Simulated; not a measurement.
How KF answers to pressure

```
K F
1.0
     0.00000    2.65441    2.65441
     2.65441    0.00000    2.65441
     2.65441    2.65441    0.00000
K F
1 1
Cartesian
  0.0000 0.0000 0.0000
  2.6544 2.6544 2.6544
```

Structure from Materials Project entry mp-463 (possibly hypothetical), not relaxed further.

Method: DFT, r2SCAN, all-electron LAPW, scalar-relativistic.

Settings: a Γ-centred 9×9×9 k mesh, Fermi–Dirac smearing of 0.02 eV, basis error target 0.25 meV/atom, no spin polarisation.

The cell is scaled evenly with fractional coordinates held. Semilocal gaps are too small, but their slopes carry over better.

```
V/V(cell)  P (GPa)  gap on the k mesh (eV)
   0.9800     0.94                   7.052
   1.0000     0.18                   6.940
   1.0200    -0.51                   6.832
   1.0400    -1.11                   6.730
```

Task: From the rows at 0.9800 and 1.0200, what is the bulk modulus at the cell's volume?

Result: B = −ΔP/Δln V = −[(-0.51) − (0.94)]/0.04001 = 36.2 GPa.

Task: What are the gap's volume deformation potential and pressure coefficient?

Result: dEg/dln V = (6.832 − 7.052)/0.04001 = -5.50 eV, and dEg/dP = −(dEg/dln V)/B = 152 meV/GPa: pressure widens the gap.

Task: Predict the row at V/V(cell) = 0.9600. How far is a linear estimate of P off?

Result: P = 1.81 GPa, gap 7.169 eV. The linear estimate P(cell) − B ln(V/V(cell)) = 1.66 GPa misses by 0.15 GPa, since the modulus grows under compression.

Cost: 5 timed runs behind this (inputs of 2 atoms) needed 9.3 to 12 s of wall time each (median 9.6 s), on one thread (processor not recorded). The program was a development build.
